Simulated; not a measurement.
Sensitivity of the gradients in TaNO to the input

Cell: an entry of the Crystallography Open Database (COD), atoms as given.

Space group C2/m (No. 12); a = 12.9862, b = 3.8909, c = 6.7254 Å, β = 107.41°.

```csv
site,Wyckoff,site symmetry,x,y,z
Ta1,4i,m,0.6024,0.0000,0.2063
Ta3,4i,m,0.3110,0.0000,0.1942
N5,4i,m,0.7586,0.0000,0.1475
N7,4i,m,0.4458,0.0000,0.1372
O9,4i,m,0.1347,0.0000,0.2109
O11,4i,m,0.3586,0.0000,0.4931
```

One atom of each set is listed; the run and its k-mesh use a cell of 12 atoms with edges of 6.78, 6.78, 6.73 Å.

Reference run. The numbers come from a DFT calculation (PBE, plane waves and PAW, scalar-relativistic, 420 eV cutoff, Γ-centred 8×8×5 k-points, Fermi–Dirac smearing 0.02 eV).

(1) The input is changed as follows: `scf.occupations.width`: 0.02 → 0.15; `scf.algorithm`: not typed → direct_min; `basis.ecutwfc`: not typed → 18.4 Ry. What happens to V_zz (10²¹ V/m²) and η?

Results:

(1) 

```csv
site,V_zz reference,η reference,V_zz changed,η changed
Ta1,-8.33,0.12,-8.20,0.20
Ta3,12.66,0.56,12.89,0.53
N5,-0.49,0.09,-0.39,0.25
N7,-2.05,0.74,-1.84,0.77
O9,-2.76,0.92,-2.32,0.89
O11,1.32,0.40,1.02,0.50
```

The largest change of V_zz is on O9, from -2.76 to -2.32. In per cent, |V_zz| changes by -2 to +2 on Ta, -10 on N, -23 to -16 on O (all sites that start above 0.5). On N5 V_xx and V_yy change places (or their axes turn by over 50°), so the two values of η hide a larger change. SCF iterations: 9 and 7. New warnings: cutoff below recommended. In the changed run the cutoff of 250 eV lies below the one recommended for these PAW files, so its values aren't converged ones.

On the reference run: At this cell the principal stresses reach 7 GPa in size with PBE, which can matter for small gradients. The largest force is 0.5 eV/Å, so the atoms aren't at the calculated equilibrium and relaxing them would move these values. Without spin–orbit coupling the gradients at and beside Ta can be off by some per cent, at some sites by more. With these PAW files V_zz is typically within 2 to 3 % of all-electron values, but misses above 10 % occur on Ta.

Of two timed runs behind this (inputs of 12 atoms), the shorter took 10 s of wall time and the longer 25 s, on 4 threads of Intel Xeon 6975P-C (Granite Rapids). Launch command: `dft run input.yaml --threads 4 --pin off --max-ram 8192MiB --backend cpu --events-out ev --progress --plain --runs-dir out`. The hosts were shared, so the times are rough. The program was a development build.
